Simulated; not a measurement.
# LaBi (rocksalt): equation of state

Aim: the bulk modulus of LaBi (rocksalt) from energies at several volumes around the relaxed one.

Method: DFT r²SCAN, scalar-relativistic, plane waves, PAW.

2 further runs of the same task are left out: 2 set aside as unsound or not needed.

**Measured values to compare with.**

From “Tuning the electronic and the crystalline structure of LaBi by pressure”, 2016, arxiv:1607.03560, for a powder of LaBi: bulk modulus 52 ± 1 GPa.

The runs below are set against these values where they give the same quantity.

**1. The system as given**

It takes space group Fm-3m (No. 225, cubic). The conventional cell has a = 6.662 Å, b = 6.662 Å, c = 6.662 Å, α = 90.00°, β = 90.00°, γ = 90.00°. La (site symmetry m-3m) is surrounded by 6 Bi at 3.33 Å. Around Bi (site symmetry m-3m) lie 6 La at 3.33 Å.

Coordinates:

```
La Bi
1.0
     0.00000    3.33113    3.33113
     3.33113    0.00000    3.33113
     3.33113    3.33113    0.00000
La Bi
1 1
Direct
  0.50000 0.50000 0.50000
  0.00000 0.00000 0.00000
```

An earlier run at r²SCAN left this cell at 36.964 Å³/atom and 0.00 GPa (10×10×10 mesh).

Volume factors to run: 0.980, 1.020, 0.960, 1.040, 1.070.

**2. Volume × 0.980**

File input.yaml:

```yaml
crystal:
  lattice:
    - [0.0, 3.3087720124, 3.3087720124]
    - [3.3087720124, 0.0, 3.3087720124]
    - [3.3087720124, 3.3087720124, 0.0]
  atoms:
    - { symbol: La, position: [0.5, 0.5, 0.5] }
    - { symbol: Bi, position: [0.0, 0.0, 0.0] }
basis:
  ecutwfc: 500
  ecutrho_ratio: 4
kpoints:
  mp_grid: { grid: [10, 10, 10] }
hamiltonian:
  xc: r2scan
scf:
  occupations: { method: gaussian, width: 0.05 }
output:
  forces: true
  stress: true
  eigenvalues: true
```

Launch:

```console
> dft run input.yaml --threads 2 --pin off --max-ram 2662MiB --backend cpu --events-out ev --progress --plain --runs-dir out
```

The log of the run, shortened:

```text
Warning: RAYON_NUM_THREADS=2 ignored (pool sized by the plan → 2); use --threads N
[...]
Pseudopotentials: kind: paw
Pseudopotential: La, paw, valence charge 11, recommended cutoff 500 eV (meta_gga), La.paw
Pseudopotential: Bi, paw, valence charge 15, recommended cutoff 500 eV (meta_gga), Bi.paw
Functional definition: r2SCAN
[...]
Crystal: 2 atoms, lattice volume = 72.449 Å³
Basis set: ecut = 500 eV, 1837 PW (Γ), exchange–correlation on 144×144×144 points (64 copies of the dense FFT grid, shifted against one another)
Bands: 17, of which v1, the nominal top of the filled ones, is band 13 counted from 1 (12 counted from 0)
Symmetry: 48 space group operations
Space group: Fm-3m (ITA 225), of the structure as read, at distance tolerance 4.2e-5 Å
k-points: 47 of 1000
[...]
SCF iter   1: F=—  HF=-18678.337791 eV  |F-HF|=—  |Δ(HF+E_count)|=         —  Δρ=8.34e-3  dr2=1.13e-1  dr2_τ=5.65e-3  ethr=1.77e-3  ⟨swp⟩=4.2  Hψ=3574  notcnv=0
[...]
SCF iter   7: F=-18678.352514 eV  HF=-18678.352514 eV  |F-HF|=8.06e-9  |Δ(HF+E_count)|=   2.07e-8  Δρ=3.41e-6  dr2=1.46e-8  dr2_τ=4.03e-10  ethr=3.85e-10  ⟨swp⟩=6.7  Hψ=4438  notcnv=0
[...]
SCF converged after 7 iterations
Free energy (F): -18678.352514 eV
[...]
E sigma→0 (E₀):  -18678.352411 eV
Entropy (-TS):   -0.000206 eV (-0.103 meV/atom)
Fermi energy:    9.998056 eV
[...]
--- Forces (eV/Å), atoms counted from 1 ---
  atom   1  La     0.00000000    -0.00000000    -0.00000000
  atom   2  Bi    -0.00000000     0.00000000    -0.00000000
[...]
--- Stress (GPa, compression-positive) ---
        1.070236       0.000000       0.000000
       -0.000000       1.070236       0.000000
        0.000000       0.000000       1.070236
  P = ⅓ Tr σ = 1.0702 GPa (10.702 kbar)
--- Band table (eV; the first three rows and the last of 47) ---
  k-point 0: bands = ["-23.9896", "-12.3243", "-12.3243", "-12.2708", "-12.2708", "-12.2708", "-7.1887", "-7.1887", "-7.1887", "-0.8553", "10.1627", "10.1627", "10.1627", "11.4047", "11.4047", "11.4047", "12.0173"]
[...]
```

Wall time 5.3 s (2 threads of Arm Neoverse V1, shared host); peak memory 0.6 GiB.

This gives: volume 36.224 Å³/atom, pressure 1.07 GPa, no gap.

**3. Volume × 1.020**

Edit input.yaml of step 2 so:

```diff
@@ -2,5 +2,5 @@
   lattice:
-    - [0.0, 3.3087720124, 3.3087720124]
-    - [3.3087720124, 0.0, 3.3087720124]
-    - [3.3087720124, 3.3087720124, 0.0]
+    - [0.0, 3.3531903598, 3.3531903598]
+    - [3.3531903598, 0.0, 3.3531903598]
+    - [3.3531903598, 3.3531903598, 0.0]
   atoms:
```

Launch:

```console
> dft run input.yaml --threads 2 --pin off --max-ram 2662MiB --backend cpu --events-out ev --progress --plain --runs-dir out
```

The log of the run, shortened:

```text
Warning: RAYON_NUM_THREADS=2 ignored (pool sized by the plan → 2); use --threads N
[...]
[... 4 set-up lines as earlier in the session ...]
[...]
Crystal: 2 atoms, lattice volume = 75.406 Å³
Basis set: ecut = 500 eV, 1917 PW (Γ), exchange–correlation on 144×144×144 points (64 copies of the dense FFT grid, shifted against one another)
Bands: 17, of which v1, the nominal top of the filled ones, is band 13 counted from 1 (12 counted from 0)
[... 2 set-up lines as earlier in the session ...]
k-points: 47 of 1000
[...]
SCF iter   1: F=—  HF=-18678.345637 eV  |F-HF|=—  |Δ(HF+E_count)|=         —  Δρ=8.24e-3  dr2=1.17e-1  dr2_τ=5.20e-3  ethr=1.77e-3  ⟨swp⟩=4.3  Hψ=3573  notcnv=0
[...]
SCF iter   7: F=-18678.352830 eV  HF=-18678.352830 eV  |F-HF|=1.31e-9  |Δ(HF+E_count)|=   7.45e-8  Δρ=1.99e-6  dr2=4.37e-9  dr2_τ=1.13e-10  ethr=3.85e-10  ⟨swp⟩=7.3  Hψ=4439  notcnv=0
[...]
SCF converged after 7 iterations
Free energy (F): -18678.352830 eV
[...]
E sigma→0 (E₀):  -18678.352775 eV
Entropy (-TS):   -0.000111 eV (-0.055 meV/atom)
Fermi energy:    9.544219 eV
[...]
--- Forces (eV/Å), atoms counted from 1 ---
  atom   1  La     0.00000000    -0.00000000    -0.00000000
  atom   2  Bi    -0.00000000     0.00000000    -0.00000000
[...]
--- Stress (GPa, compression-positive) ---
       -0.967574       0.000000       0.000000
       -0.000000      -0.967574       0.000000
       -0.000000       0.000000      -0.967574
  P = ⅓ Tr σ = -0.9676 GPa (-9.676 kbar)
--- Band table (eV; the first three rows and the last of 47) ---
  k-point 0: bands = ["-24.6267", "-12.7903", "-12.7903", "-12.7420", "-12.7420", "-12.7420", "-7.8121", "-7.8121", "-7.8121", "-1.2518", "9.6326", "9.6326", "9.6326", "10.8933", "10.8933", "10.8933", "11.4018"]
[...]
```

It took 5.3 s on 2 threads of Arm Neoverse V1, shared host; peak memory 0.6 GiB.

Read off: volume 37.703 Å³/atom, pressure -0.97 GPa, no gap.

**4. Scaling the volume by 0.960**

Edit input.yaml of step 3 so:

```diff
@@ -2,5 +2,5 @@
   lattice:
-    - [0.0, 3.3531903598, 3.3531903598]
-    - [3.3531903598, 0.0, 3.3531903598]
-    - [3.3531903598, 3.3531903598, 0.0]
+    - [0.0, 3.2861084791, 3.2861084791]
+    - [3.2861084791, 0.0, 3.2861084791]
+    - [3.2861084791, 3.2861084791, 0.0]
   atoms:
```

Launch:

```console
> dft run input.yaml --threads 2 --pin off --max-ram 2662MiB --backend cpu --events-out ev --progress --plain --runs-dir out
```

The log of the run, shortened:

```text
Warning: RAYON_NUM_THREADS=2 ignored (pool sized by the plan → 2); use --threads N
[...]
[... 4 set-up lines as earlier in the session ...]
[...]
Crystal: 2 atoms, lattice volume = 70.970 Å³
Basis set: ecut = 500 eV, 1807 PW (Γ), exchange–correlation on 144×144×144 points (64 copies of the dense FFT grid, shifted against one another)
Bands: 17, of which v1, the nominal top of the filled ones, is band 13 counted from 1 (12 counted from 0)
[... 1 set-up line as earlier in the session ...]
Space group: Fm-3m (ITA 225), of the structure as read, at distance tolerance 4.1e-5 Å
k-points: 47 of 1000
[...]
SCF iter   1: F=—  HF=-18678.318431 eV  |F-HF|=—  |Δ(HF+E_count)|=         —  Δρ=8.36e-3  dr2=1.10e-1  dr2_τ=5.92e-3  ethr=1.77e-3  ⟨swp⟩=4.3  Hψ=3615  notcnv=0
[...]
SCF iter   7: F=-18678.337278 eV  HF=-18678.337278 eV  |F-HF|=2.67e-8  |Δ(HF+E_count)|=   5.38e-8  Δρ=5.65e-6  dr2=4.53e-8  dr2_τ=3.94e-10  ethr=3.85e-10  ⟨swp⟩=6.7  Hψ=4473  notcnv=0
[...]
SCF converged after 7 iterations
Free energy (F): -18678.337278 eV
[...]
E sigma→0 (E₀):  -18678.337105 eV
Entropy (-TS):   -0.000346 eV (-0.173 meV/atom)
Fermi energy:    10.251010 eV
[...]
--- Forces (eV/Å), atoms counted from 1 ---
  atom   1  La     0.00000000    -0.00000000     0.00000000
  atom   2  Bi    -0.00000000    -0.00000000    -0.00000000
[...]
--- Stress (GPa, compression-positive) ---
        2.252249       0.000000       0.000000
        0.000000       2.252249       0.000000
        0.000000       0.000000       2.252249
  P = ⅓ Tr σ = 2.2522 GPa (22.522 kbar)
--- Band table (eV; the first three rows and the last of 47) ---
  k-point 0: bands = ["-23.6542", "-12.0805", "-12.0805", "-12.0242", "-12.0242", "-12.0242", "-6.8605", "-6.8605", "-6.8605", "-0.6458", "10.4434", "10.4434", "10.4434", "11.6748", "11.6748", "11.6748", "12.3403"]
[...]
```

Run time: 5.2 s. Hardware: 2 threads of Arm Neoverse V1, shared host; peak memory 0.6 GiB.

Result: volume 35.485 Å³/atom, pressure 2.25 GPa, no gap.

**5. At 1.040 of the relaxed volume**

Edit input.yaml of step 4 so:

```diff
@@ -2,5 +2,5 @@
   lattice:
-    - [0.0, 3.2861084791, 3.2861084791]
-    - [3.2861084791, 0.0, 3.2861084791]
-    - [3.2861084791, 3.2861084791, 0.0]
+    - [0.0, 3.3749649333, 3.3749649333]
+    - [3.3749649333, 0.0, 3.3749649333]
+    - [3.3749649333, 3.3749649333, 0.0]
   atoms:
@@ -21 +21,5 @@
   eigenvalues: true
+  write_density: true
+  write_potential: true
+  elf: true
+  volumetric_format: npy
```

Launch:

```console
> dft run input.yaml --threads 2 --pin off --max-ram 2662MiB --backend cpu --events-out ev --progress --plain --runs-dir out
```

The log of the run, shortened:

```text
Warning: RAYON_NUM_THREADS=2 ignored (pool sized by the plan → 2); use --threads N
[...]
[... 4 set-up lines as earlier in the session ...]
[...]
Crystal: 2 atoms, lattice volume = 76.884 Å³
Basis set: ecut = 500 eV, 1917 PW (Γ), exchange–correlation on 144×144×144 points (64 copies of the dense FFT grid, shifted against one another)
Bands: 17, of which v1, the nominal top of the filled ones, is band 13 counted from 1 (12 counted from 0)
[... 1 set-up line as earlier in the session ...]
Space group: Fm-3m (ITA 225), of the structure as read, at distance tolerance 4.3e-5 Å
k-points: 47 of 1000
[...]
SCF iter   1: F=—  HF=-18678.335926 eV  |F-HF|=—  |Δ(HF+E_count)|=         —  Δρ=8.20e-3  dr2=1.19e-1  dr2_τ=5.01e-3  ethr=1.77e-3  ⟨swp⟩=4.2  Hψ=3519  notcnv=0
[...]
SCF iter   7: F=-18678.339806 eV  HF=-18678.339806 eV  |F-HF|=1.85e-8  |Δ(HF+E_count)|=   2.16e-7  Δρ=4.33e-6  dr2=2.88e-8  dr2_τ=4.73e-10  ethr=3.85e-10  ⟨swp⟩=9.2  Hψ=7045  notcnv=0
[...]
SCF converged after 7 iterations
Free energy (F): -18678.339806 eV
[...]
E sigma→0 (E₀):  -18678.339739 eV
Entropy (-TS):   -0.000135 eV (-0.067 meV/atom)
Fermi energy:    9.331229 eV
[...]
--- Forces (eV/Å), atoms counted from 1 ---
  atom   1  La     0.00000000    -0.00000000    -0.00000000
  atom   2  Bi    -0.00000000     0.00000000     0.00000000
[...]
--- Stress (GPa, compression-positive) ---
       -1.838570      -0.000000       0.000000
        0.000000      -1.838570      -0.000000
       -0.000000       0.000000      -1.838570
  P = ⅓ Tr σ = -1.8386 GPa (-18.386 kbar)
--- Band table (eV; the first three rows and the last of 47) ---
  k-point 0: bands = ["-24.9292", "-13.0121", "-13.0121", "-12.9661", "-12.9661", "-12.9661", "-8.1082", "-8.1082", "-8.1082", "-1.4389", "9.3826", "9.3826", "9.3826", "10.6509", "10.6509", "10.6509", "11.1091"]
[...]
```

Wall time 6.7 s (2 threads of Arm Neoverse V1, shared host); peak memory 0.59 GiB.

In short: volume 38.442 Å³/atom, pressure -1.84 GPa, no gap.

The maps below are laid out on this run's own conventional cell (a, b, c = 6.750, 6.750, 6.750 Å).

Density in a lattice plane of the grid's cell (edges 6.75 and 6.75 Å, at 0.000 of the third edge), which holds La and Bi.

Values in e/Å³, 12 rows by 12 columns:
```
4.21 1.78 0.34 0.14 0.31 1.33 1.64 1.33 0.31 0.14 0.34 1.79
0.52 0.34 0.15 0.07 0.09 0.31 0.55 0.31 0.09 0.07 0.15 0.34
0.18 0.14 0.07 0.05 0.07 0.14 0.18 0.14 0.07 0.05 0.07 0.14
0.55 0.31 0.09 0.07 0.15 0.34 0.52 0.34 0.15 0.07 0.09 0.31
1.64 1.33 0.31 0.14 0.34 1.78 4.21 1.79 0.34 0.14 0.31 1.33
1.34 1.64 0.55 0.18 0.52 4.21 8.20 4.21 0.52 0.18 0.55 1.64
1.64 1.33 0.31 0.14 0.34 1.79 4.21 1.78 0.34 0.14 0.31 1.33
0.55 0.31 0.09 0.07 0.15 0.34 0.52 0.34 0.15 0.07 0.09 0.31
0.18 0.14 0.07 0.05 0.07 0.14 0.18 0.14 0.07 0.05 0.07 0.14
0.52 0.34 0.15 0.07 0.09 0.31 0.55 0.31 0.09 0.07 0.15 0.34
4.21 1.79 0.34 0.14 0.31 1.33 1.64 1.33 0.31 0.14 0.34 1.78
8.20 4.21 0.52 0.18 0.55 1.64 1.34 1.64 0.55 0.18 0.52 4.21
```
Columns run along the first of these edges and rows up along the second, over one cell in 12 and 12 even steps from the bottom left corner. Atoms in the plane (fractional): La at (0.00, 0.50), La at (0.50, 0.00), Bi at (0.00, 0.00), Bi at (0.50, 0.50).

ELF in the same plane.

Ten even steps from ' ' (0.02) to '@' (0.85):
```
  ..--==++**--::**@@@@++::++@@@@**::--**++==--..
----==++****--..--%%@@@@@@@@@@%%--..--****++==--
++++++******::    --**%%@@%%**--    ::******++++
********++==::      ..::--::..      ::==++******
--------::......::--------------::......::------
--::..      ::==++**************++==::      ..::
@@%%**--    ::******++++++++++******::    --**%%
@@@@@@%%--..--****++==------==++****--..--%%@@@@
::++@@@@**::--**++==--..  ..--==++**--::**@@@@++
  ..##@@##::--**++==::  --  ::==++**--::##@@##..
::++@@@@**::--**++==--..  ..--==++**--::**@@@@++
@@@@@@%%--..--****++==------==++****--..--%%@@@@
@@%%**--    ::******++++++++++******::    --**%%
--::..      ::==++**************++==::      ..::
--------::......::--------------::......::------
********++==::      ..::--::..      ::==++******
++++++******::    --**%%@@%%**--    ::******++++
----==++****--..--%%@@@@@@@@@@%%--..--****++==--
  ..--==++**--::**@@@@++::++@@@@**::--**++==--..
--  ::==++**--::##@@##..  ..##@@##::--**++==::  
```
Columns run along the first of these edges and rows up along the second, over one cell in 24 and 20 even steps from the bottom left corner. Atoms in the plane (fractional): La at (0.00, 0.50), La at (0.50, 0.00), Bi at (0.00, 0.00), Bi at (0.50, 0.50).

Both are smooth fields of the valence electrons: close to the nuclei they are not physical.

The highest ELF values outside the cores: 0.60 beside Bi, off the lines to its neighbours, 1.5 Å from Bi.

**6. Scaling the volume by 1.070**

File input.yaml:

```yaml
crystal:
  lattice:
    - [0.0, 3.4071093911, 3.4071093911]
    - [3.4071093911, 0.0, 3.4071093911]
    - [3.4071093911, 3.4071093911, 0.0]
  atoms:
    - { symbol: La, position: [0.5, 0.5, 0.5] }
    - { symbol: Bi, position: [0.0, 0.0, 0.0] }
basis:
  ecutwfc: 500
  ecutrho_ratio: 4
kpoints:
  mp_grid: { grid: [10, 10, 10] }
hamiltonian:
  xc: r2scan
scf:
  occupations: { method: gaussian, width: 0.05 }
output:
  forces: true
  stress: true
  eigenvalues: true
```

Launch:

```console
> dft run input.yaml --threads 2 --pin off --max-ram 2662MiB --backend cpu --events-out ev --progress --plain --runs-dir out
```

The log of the run, shortened:

```text
Warning: RAYON_NUM_THREADS=2 ignored (pool sized by the plan → 2); use --threads N
[...]
[... 4 set-up lines as earlier in the session ...]
[...]
Crystal: 2 atoms, lattice volume = 79.102 Å³
Basis set: ecut = 500 eV, 1989 PW (Γ), exchange–correlation on 144×144×144 points (64 copies of the dense FFT grid, shifted against one another)
Bands: 17, of which v1, the nominal top of the filled ones, is band 13 counted from 1 (12 counted from 0)
[... 2 set-up lines as earlier in the session ...]
k-points: 47 of 1000
[...]
SCF iter   1: F=—  HF=-18678.306797 eV  |F-HF|=—  |Δ(HF+E_count)|=         —  Δρ=8.13e-3  dr2=1.22e-1  dr2_τ=4.79e-3  ethr=1.77e-3  ⟨swp⟩=4.2  Hψ=3439  notcnv=0
[...]
SCF iter   7: F=-18678.306233 eV  HF=-18678.306233 eV  |F-HF|=4.87e-10  |Δ(HF+E_count)|=   7.16e-8  Δρ=2.37e-6  dr2=5.36e-9  dr2_τ=2.03e-10  ethr=3.85e-10  ⟨swp⟩=7.1  Hψ=4394  notcnv=0
[...]
SCF converged after 7 iterations
Free energy (F): -18678.306233 eV
[...]
E sigma→0 (E₀):  -18678.306144 eV
Entropy (-TS):   -0.000178 eV (-0.089 meV/atom)
Fermi energy:    9.012004 eV
[...]
--- Forces (eV/Å), atoms counted from 1 ---
  atom   1  La     0.00000000     0.00000000     0.00000000
  atom   2  Bi    -0.00000000     0.00000000     0.00000000
[...]
--- Stress (GPa, compression-positive) ---
       -2.982028       0.000000      -0.000000
        0.000000      -2.982028       0.000000
        0.000000      -0.000000      -2.982028
  P = ⅓ Tr σ = -2.9820 GPa (-29.820 kbar)
--- Band table (eV; the first three rows and the last of 47) ---
  k-point 0: bands = ["-25.3645", "-13.3303", "-13.3303", "-13.2876", "-13.2876", "-13.2876", "-8.5344", "-8.5344", "-8.5344", "-1.7063", "9.0251", "9.0251", "9.0251", "10.3027", "10.3027", "10.3027", "10.6877"]
[...]
```

It took 5.5 s on 2 threads of Arm Neoverse V1, shared host; peak memory 0.6 GiB.

In short: volume 39.551 Å³/atom, pressure -2.98 GPa, metallic.

**7. Energy and pressure against volume**

Energies have the smearing extrapolated to zero and count from the lowest point.

```
volume (Å³/atom)  energy (meV/atom)  pressure (GPa)  gap (eV)
          35.485              10.10            2.25     metal
          36.224               2.45            1.07     metal
          36.964               0.00            0.00     metal
          37.703               2.26           -0.97     metal
          38.442               8.78           -1.84     metal
          39.551              25.58           -2.98     metal
```

volume (Å³/atom), energy (meV/atom) and a bar:
```
    35.49       10.1 ############
    36.22        2.4 ###
    36.96        0.0 
    37.70        2.3 ###
    38.44        8.8 ##########
    39.55       25.6 ##############################
```

**8. Outcome**

| quantity | value |
| --- | --- |
| V0 | 36.964 Å³/atom |
| B0 | 51 GPa |
| B0′ | 4.2 |
| scatter of the fit | 0.005 meV/atom |

A third-order Birch–Murnaghan fit puts the minimum at 36.96 Å³/atom with a bulk modulus of 51 GPa. One per cent of compression takes about 0.51 GPa. Against the measured bulk modulus of LaBi, 52 GPa (powder; “Tuning the electronic and the crystalline structure of LaBi by pressure”, 2016, arxiv:1607.03560), the calculated 51 GPa is off by -2.1 %. These are values at 0 K without zero-point motion. Spin–orbit coupling is left out, though the cell holds Bi; in elements this heavy it can shift levels and gaps by tenths of an eV.
